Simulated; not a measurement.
Runs of the program on BAs. It takes space group F-43m (No. 216, cubic). Conventional cell: a = 4.777 Å, b = 4.777 Å, c = 4.777 Å, α = 90.00°, β = 90.00°, γ = 90.00°. As (site symmetry -43m) has 4 B at 2.07 Å as nearest neighbours. B (site symmetry -43m) is surrounded by 4 As at 2.07 Å.

```csv
task,level,potentials or basis,spin,cell,cutoff (eV),smearing,basis error allowed,gap on the mesh (eV),pressure (GPa),V0 of scaled cells (Å³/atom),B0 (GPa)
equation of state,r2SCAN+D3(BJ)+ATM,"all-electron LAPW, scalar-relativistic",off,as given,-,fixed,0.0005 eV/atom,-,-,13.56,143
equation of state,PBEsol,"all-electron LAPW, inner shells corrected to Dirac's equation","collinear, ferromagnetic start",as given,-,fermi-dirac 0.15 eV,0.001 eV/atom,-,-,13.54,(a)
band structure,r2SCAN+D4,"all-electron LAPW, scalar-relativistic",off,cell strained at random at fixed volume,327,fixed,0.001 eV/atom,1.05,-0.6,-,-
atomic charges,rPW86-PBE,"all-electron LAPW, scalar-relativistic","collinear, ferromagnetic start",as given,289,fermi-dirac 0.1 eV,0.002 eV/atom,1.35,(b),-,-
```

Alike in all rows: k mesh 10 × 10 × 10.

**Question.** Fill in the values left out.

**Answer.** (a) 140; (b) 6.8.

Caveats: the starting moments weren't kept (some runs).

A k mesh can miss the band edges, and the runs leave out spin-orbit coupling on As.

Runs at the PBE level aren't shown here.

Run times: 4 timed runs behind this (inputs of 2 atoms) needed 32 s to 4.3 min of wall time each, on one thread of Arm Neoverse V1. Of these: r2SCAN+D4 band structure, 2.2 min; PBEsol equation of state, 4.3 min. Each time covers all that its run computed. The hosts were shared, so the times are rough. The program was a development build.
